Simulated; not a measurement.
Input and command of a plane-wave DFT calculation:

```yaml
crystal:
  lattice:
    - [5.5443250311, 0.0, 0.0]
    - [0.0, 5.5443250311, 0.0]
    - [0.0, 0.0, 5.5443250311]
  atoms:
    - { symbol: Cu, position: [0.25, 0.25, 0.25] }
    - { symbol: Cu, position: [0.25, 0.75, 0.75] }
    - { symbol: Cu, position: [0.75, 0.75, 0.25] }
    - { symbol: Cu, position: [0.75, 0.25, 0.75] }
    - { symbol: Te, position: [0.0, 0.0, 0.0] }
    - { symbol: Te, position: [0.5, 0.5, 0.5] }
basis:
  ecutwfc: 420
kpoints:
  mp_grid: { grid: [6, 6, 6] }
hamiltonian:
  xc: pbesol
scf:
  occupations: { method: gaussian, width: 0.02 }
output:
  forces: true
  stress: true
  eigenvalues: true
  write_density: true
  write_potential: true
  elf: true
  volumetric_format: npy
relax:
  adjacent_minimum: "off"
  f_tol: 0.01
  max_steps: 60
  cell: { stress_tol: 0.1 }
```

```bash
dft run input.yaml --threads 1 --pin off --max-ram 2560MiB --backend cpu --events-out ev --progress --plain --runs-dir out
```

Processor: Arm Neoverse V1, 1 thread, on a host shared with other jobs.

Task: How long does it run, and how much memory does it take?

Result: About 38 s on 1 thread of Arm Neoverse V1, with other jobs on the host, peak memory 0.5 GiB. It solves 65 bands at 20 k points (the mesh reduced by the symmetry that the task leaves, which can be less than the crystal's) with about 3287 plane waves (on the last cell), in 13 SCF iterations over 2 ionic steps.
